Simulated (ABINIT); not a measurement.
# Te2Pt (Moncheite) (P-3m1) in ABINIT: settings compared

One crystal, Te2Pt (Moncheite), is run at these levels: AM05, LDA, HCTH407, revPBE, PBEsol; tasks: band structure, equation of state.

All numbers are computed with ABINIT 10.8.3 (patched build); they aren't measurements. Logs are shortened: lines on timing, memory, paths and dates and some standing lists are left out, and cuts for length are marked. The log counts tension as positive stress, the text compression.

### 1 Starting point

The structure is trigonal, space group P-3m1 (No. 164). The conventional cell has a = 4.010 Å, b = 4.010 Å, c = 5.201 Å, α = 90.00°, β = 90.00°, γ = 120.00°. Around Pt (site symmetry -3m) lie 6 Te at 2.66 Å. Around Te (site symmetry 3m) lie 3 Pt at 2.66 Å.

### 2 Band structure, AM05

run.abi reads:

```
ndtset 2

pp_dirpath "./"
pseudos "Pt.GGA_PBE-JTH.xml, Te.GGA_PBE-JTH.xml"

acell 4.01 4.01 5.201 Angstrom
rprim
     1.0000000000     0.0000000000     0.0000000000
    -0.5000000000     0.8660254038     0.0000000000
     0.0000000000     0.0000000000     1.0000000000
ntypat 2
znucl 78 52
natom 3
typat 1 2 2
xcart
     0.0000000000     0.0000000000     0.0000000000
     3.7889008803     2.1875229427     7.3713491806
    -0.0000000004     4.3750458861     2.4571163935

ecut 16.0
pawecutdg 32.0

ixc -120135

occopt 3
tsmear 0.05 eV

nstep 100

iomode 3
prtwf 0
prteig 0
prtebands 0
enunit 1
prtden1 1

kptopt1 1
ngkpt1 8 8 5
nshiftk1 1
shiftk1 0.0 0.0 0.0
nband1 15
tolvrs1 1.0e-9

iscf2 -2
getden2 1
nband2 21
nbdbuf2 4
tolwfr2 1.0e-11
kptopt2 -7
ndivsm2 8
prteig2 1
prtvol2 -3
kptbounds2
     0.0000000000     0.0000000000     0.0000000000
     0.5000000000     0.0000000000     0.0000000000
     0.3333333333     0.3333333333     0.0000000000
     0.0000000000     0.0000000000     0.0000000000
     0.0000000000     0.0000000000     0.5000000000
     0.5000000000     0.0000000000     0.5000000000
     0.3333333333     0.3333333333     0.5000000000
     0.0000000000     0.0000000000     0.5000000000
```

Potentials or basis: JTH PAW PBE v2.0.

The run is started by

```bash
$ abinit run.abi > log 2>&1
```

run.abo:

```text
.Version 10.8.3 of ABINIT
 DATASET    1 : space group P-3 m 1 (#164); Bravais hP (primitive hexag.)
================================================================================
 Values of the parameters that define the memory need for DATASET  1.
     intxc =       0    ionmov =       0      iscf =      17    lmnmax =      18
     lnmax =       6     mgfft =      36  mpssoang =       3    mqgrid =    3001
     natom =       3  nloc_mem =       2    nspden =       1   nspinor =       1
    nsppol =       1      nsym =      12    n1xccc =       1    ntypat =       2
    occopt =       3   xclevel =       2
       mpw =        1506          nfft =       32400          nkpt =          40
 PAW method is used; the additional fine FFT grid is defined by:
   mgfftf=        54    nfftf =     86400
================================================================================
================================================================================

 DATASET    2 : space group P-3 m 1 (#164); Bravais hP (primitive hexag.)
================================================================================
 Values of the parameters that define the memory need for DATASET  2.
     intxc =       0    ionmov =       0      iscf =      -2    lmnmax =      18
     lnmax =       6     mgfft =      36  mpssoang =       3    mqgrid =    3001
     natom =       3  nloc_mem =       2    nspden =       1   nspinor =       1
    nsppol =       1      nsym =      12    n1xccc =       1    ntypat =       2
    occopt =       3   xclevel =       2
       mpw =        1515          nfft =       32400          nkpt =          86
 PAW method is used; the additional fine FFT grid is defined by:
   mgfftf=        54    nfftf =     86400
================================================================================
================================================================================

--------------------------------------------------------------------------------
------------- Echo of variables that govern the present computation ------------
--------------------------------------------------------------------------------
 -outvars: echo values of preprocessed input variables --------
            acell      7.5778017649E+00  7.5778017649E+00  9.8284655808E+00 Bohr
              amu      1.95080000E+02  1.27600000E+02
             ecut      1.60000000E+01 Hartree
           enunit           1
           getden1          0
           getden2          1
             iscf1         17
             iscf2         -2
              ixc     -120135
           jdtset        1    2
           kptopt1          1
           kptopt2         -7
         kptrlatt        8    0    0      0    8    0      0    0    5
          kptrlen1     4.91423279E+01
          kptrlen2     3.00000000E+01
            natom           3
            nband1         15
            nband2         21
           nbdbuf1          0
           nbdbuf2          4
           ndtset           2
           ndivsm1          0
           ndivsm2          8
            ngfft          30      30      36
          ngfftdg          40      40      54
             nkpt1         40
             nkpt2         86
            nstep         100
             nsym          12
           ntypat           2
           occopt           3
        pawecutdg      3.20000000E+01 Hartree
         pawxcdev           0
        prtebands           0
           prteig1          0
           prteig2          1
           prtvol1          0
           prtvol2         -3
            prtwf           0
            rprim      1.0000000000E+00  0.0000000000E+00  0.0000000000E+00
                      -5.0000000000E-01  8.6602540380E-01  0.0000000000E+00
                       0.0000000000E+00  0.0000000000E+00  1.0000000000E+00
           shiftk1     0.00000000E+00  0.00000000E+00  0.00000000E+00
           shiftk2     5.00000000E-01  5.00000000E-01  5.00000000E-01
          spgroup         164
           tolvrs1     1.00000000E-09
           tolvrs2     0.00000000E+00
           tolwfr1     0.00000000E+00
           tolwfr2     1.00000000E-11
           tsmear      1.83746611E-03 Hartree
            typat      1  2  2
           useylm           1
[... 260 lines left out ...]
 -2.8471E-01 -2.3725E-01 -1.5962E-01 -1.5962E-01 -9.5186E-02 -9.5186E-02
 -8.7769E-02 -3.8581E-02  2.2743E-02  8.3415E-02  8.3415E-02  2.1870E-01
  2.4101E-01  2.4123E-01  2.4792E-01
 Non-SCF case, kpt    2 (  0.03571  0.00000  0.00000), residuals and eigenvalues=
  4.21E-12  9.07E-12  6.14E-12  6.35E-12  4.87E-12  9.85E-12  8.89E-12  5.04E-12
  8.56E-12  5.16E-12  9.39E-12  7.66E-12  8.94E-12  6.88E-12  4.80E-12  8.42E-12
[... 663 lines left out ...]
  9.17E-12  9.32E-12  8.30E-12  7.62E-12  6.37E-12  6.77E-12  7.71E-12  5.45E-12
  6.74E-12  7.47E-12  7.71E-12  2.74E-11  1.67E-11
 -6.3955E-01 -5.9486E-01 -3.6092E-01 -3.5992E-01 -3.1379E-01 -2.8671E-01
 -2.8654E-01 -2.2172E-01 -2.0019E-01 -1.8007E-01 -1.6912E-01 -5.9730E-02
 -5.6303E-02  1.7069E-02  4.3264E-02  5.3152E-02  8.3230E-02  1.3099E-01
  1.3835E-01  1.5846E-01  1.7105E-01
 Non-SCF case, kpt   86 (  0.00000  0.00000  0.50000), residuals and eigenvalues=
  6.36E-12  4.55E-12  2.61E-12  7.87E-12  7.54E-12  4.80E-12  8.51E-12  7.10E-12
  5.13E-12  5.59E-12  5.61E-12  5.09E-12  7.84E-12  6.52E-12  5.90E-12  8.74E-12
  3.62E-12  8.94E-12  6.25E-12  9.49E-12  1.18E-11
 -6.4008E-01 -5.9503E-01 -3.6021E-01 -3.6021E-01 -3.1395E-01 -2.8615E-01
 -2.8615E-01 -2.2323E-01 -1.8822E-01 -1.8022E-01 -1.8022E-01 -5.3397E-02
 -5.3397E-02  1.3225E-02  4.9181E-02  4.9181E-02  7.7835E-02  1.3215E-01
  1.4230E-01  1.5761E-01  1.5761E-01

--- !ResultsGS
iteration_state: {dtset: 2, }
comment   : Summary of ground state results
lattice_vectors:
- [  7.5778018,   0.0000000,   0.0000000, ]
- [ -3.7889009,   6.5625688,   0.0000000, ]
- [  0.0000000,   0.0000000,   9.8284656, ]
lattice_lengths: [   7.57780,    7.57780,    9.82847, ]
lattice_angles: [ 90.000,  90.000, 120.000, ] # degrees, (23, 13, 12)
lattice_volume:   4.8876808E+02
convergence: {deltae:  0.000E+00, res2:  0.000E+00, residm:  9.994E-12, diffor:  0.000E+00, }
etotal    :  -4.37416652E+01
entropy   :   0.00000000E+00
fermie    :  -1.34327014E-01
cartesian_stress_tensor: null
pressure_GPa: null
xred      :
- [  0.0000E+00,   0.0000E+00,   0.0000E+00, Pt]
- [  6.6667E-01,   3.3333E-01,   7.5000E-01, Te]
- [  3.3333E-01,   6.6667E-01,   2.5000E-01, Te]
cartesian_forces: null
force_length_stats: {min: null, max: null, mean: null, }
...

 Integrated electronic density in atomic spheres:
 ------------------------------------------------
 Atom  Sphere_radius  Integrated_density
    1        2.51622          8.77164577
    2        2.31107          3.12431127
    3        2.31107          3.12431127

================================================================================

 ----iterations are completed or convergence reached----

 Mean square residual over all n,k,spin=   72.171E-13; max=  99.938E-13
 reduced coordinates (array xred) for    3 atoms
       0.000000000000      0.000000000000      0.000000000000
       0.666666666667      0.333333333333      0.749999999831
       0.333333333333      0.666666666667      0.250000000169

 cartesian coordinates (angstrom) at end:
    1      0.00000000000000     0.00000000000000     0.00000000000000
    2      2.00500000000000     1.15758728974600     3.90074999912072
    3      0.00000000000000     2.31517457949200     1.30025000087928
 length scales=  7.577801764890  7.577801764890  9.828465580846 bohr
              =  4.010000000000  4.010000000000  5.201000000000 angstroms
 Eigenvalues (   eV  ) for nkpt=  86  k points:
 kpt#   1, nband= 21, wtk=  1.00000, kpt=  0.0000  0.0000  0.0000 (reduced coord)
 -18.11581  -14.56317  -10.67316   -9.87055   -9.87055   -7.74724   -7.74724   -6.45580
  -4.34345   -4.34345   -2.59013   -2.59013   -2.38833   -1.04985    0.61886    2.26983
   2.26983    5.95123    6.55826    6.56410    6.74628
 kpt#   2, nband= 21, wtk=  1.00000, kpt=  0.0357  0.0000  0.0000 (reduced coord)
 -18.10125  -14.57225  -10.65738   -9.86202   -9.85881   -7.75885   -7.75453   -6.47260
  -4.45218   -4.38641   -2.73406   -2.55872   -2.33973   -0.89293    0.70223    2.20994
   2.30989    5.99676    6.09836    6.15140    6.61364
 kpt#   3, nband= 21, wtk=  1.00000, kpt=  0.0714  0.0000  0.0000 (reduced coord)
 -18.05777  -14.59904  -10.61034   -9.83670   -9.82411   -7.79477   -7.77550   -6.52575
  -4.73331   -4.50653   -3.01068   -2.47197   -2.27720   -0.53392    0.91327    2.09505
   2.42668    5.38153    5.70416    6.05726    6.39768
 kpt#   4, nband= 21, wtk=  1.00000, kpt=  0.1071  0.0000  0.0000 (reduced coord)
 -17.98588  -14.64241  -10.53295   -9.79528   -9.76789   -7.85933   -7.80772   -6.62275
  -5.09031   -4.68474   -3.33078   -2.34690   -2.21731   -0.13960    1.10068    2.13479
   2.60647    4.78192    5.30098    5.53237    6.81334
 kpt#   5, nband= 21, wtk=  1.00000, kpt=  0.1429  0.0000  0.0000 (reduced coord)
[... 313 lines left out ...]
  -5.75049   -4.85591   -4.02707   -2.50774   -2.05580    0.74887    0.82475    2.25112
   2.73188    2.88299    4.45499    4.91970    5.82466
 kpt#  84, nband= 21, wtk=  1.00000, kpt=  0.0417  0.0417  0.5000 (reduced coord)
 -17.35944  -16.17336   -9.87454   -9.77097   -8.52711   -7.84550   -7.82981   -5.91704
  -5.85771   -4.88626   -4.26618   -2.02538   -1.75371    0.65506    0.92670    1.77176
   2.50319    3.18068    4.20398    4.40630    5.21471
 kpt#  85, nband= 21, wtk=  1.00000, kpt=  0.0208  0.0208  0.5000 (reduced coord)
 -17.40294  -16.18694   -9.82106   -9.79400   -8.53858   -7.80167   -7.79704   -6.03317
  -5.44735   -4.89999   -4.60191   -1.62533   -1.53207    0.46447    1.17726    1.44633
   2.26481    3.56429    3.76472    4.31203    4.65440
 kpt#  86, nband= 21, wtk=  1.00000, kpt=  0.0000  0.0000  0.5000 (reduced coord)
 -17.41752  -16.19154   -9.80187   -9.80187   -8.54310   -7.78654   -7.78654   -6.07449
  -5.12172   -4.90413   -4.90413   -1.45302   -1.45302    0.35988    1.33829    1.33829
   2.11801    3.59595    3.87216    4.28865    4.28865

== END DATASET(S) ==============================================================
================================================================================

 -outvars: echo values of variables after computation  --------
            acell      7.5778017649E+00  7.5778017649E+00  9.8284655808E+00 Bohr
           etotal1    -4.3741665198E+01
            fcart1    -0.0000000000E+00 -0.0000000000E+00 -0.0000000000E+00
                      -2.8426663106E-28  1.6412141596E-28 -1.6291068506E-02
                       2.8426663106E-28 -1.6412141596E-28  1.6291068506E-02
            rprim      1.0000000000E+00  0.0000000000E+00  0.0000000000E+00
                      -5.0000000000E-01  8.6602540380E-01  0.0000000000E+00
                       0.0000000000E+00  0.0000000000E+00  1.0000000000E+00
           strten1    -1.9279669340E-04 -1.9279669423E-04 -1.4423310941E-04
                       0.0000000000E+00  0.0000000000E+00  0.0000000000E+00
           xangst      0.0000000000E+00  0.0000000000E+00  0.0000000000E+00
                       2.0050000000E+00  1.1575872897E+00  3.9007499991E+00
                       5.2766745360E-16  2.3151745795E+00  1.3002500009E+00
             xred      0.0000000000E+00  0.0000000000E+00  0.0000000000E+00
                       6.6666666667E-01  3.3333333333E-01  7.4999999983E-01
                       3.3333333333E-01  6.6666666667E-01  2.5000000017E-01
 Calculation completed.
```

Run time: 2 min. Hardware: 1 thread of Arm Neoverse V1, shared host; peak memory 0.14 GiB.

What came out:

- Free energy: -1190.2713 eV
- Pressure: 5.2 GPa
- Largest force: 0.838 eV/Å
- Band gap on the k mesh: none (metal or under the smearing width)
- Valence electrons inside the program's atomic spheres: Pt 8.77; Te 3.12

Forces on the atoms (eV/Å):
```
Pt   0.000  0.000  0.000
Te   0.000  0.000 -0.838
Te   0.000  0.000  0.838
```

Levels at the corners of the path, in eV from the Fermi level:
| point | band 8 | band 9 | band 10 | band 11 | band 12 | band 13 | band 14 | band 15 |
| --- | --- | --- | --- | --- | --- | --- | --- | --- |
| Γ | -2.80 | -0.69 | -0.69 | 1.07 | 1.07 | 1.27 | 2.61 | 4.27 |
| M | -3.73 | -3.68 | -3.59 | -3.01 | 0.14 | 2.52 | 3.61 | 5.27 |
| K | -3.95 | -2.29 | -2.12 | -2.12 | -0.25 | -0.25 | 2.78 | 6.46 |
| Γ | -2.80 | -0.69 | -0.69 | 1.07 | 1.07 | 1.27 | 2.61 | 4.27 |
| A | -2.42 | -1.47 | -1.25 | -1.25 | 2.20 | 2.20 | 4.02 | 4.99 |
| L | -3.69 | -3.43 | -2.83 | -0.90 | 0.53 | 1.30 | 4.22 | 4.26 |
| H | -4.23 | -3.77 | -2.87 | -2.87 | 2.36 | 2.36 | 5.89 | 6.80 |
| A | -2.42 | -1.47 | -1.25 | -1.25 | 2.20 | 2.20 | 4.02 | 4.99 |

Caveat: the PAW data sets were made with another functional, which shifts forces and pressure a little; spin-orbit coupling is left out, which moves the levels of the heavy elements.

[end of part 1 of 3]
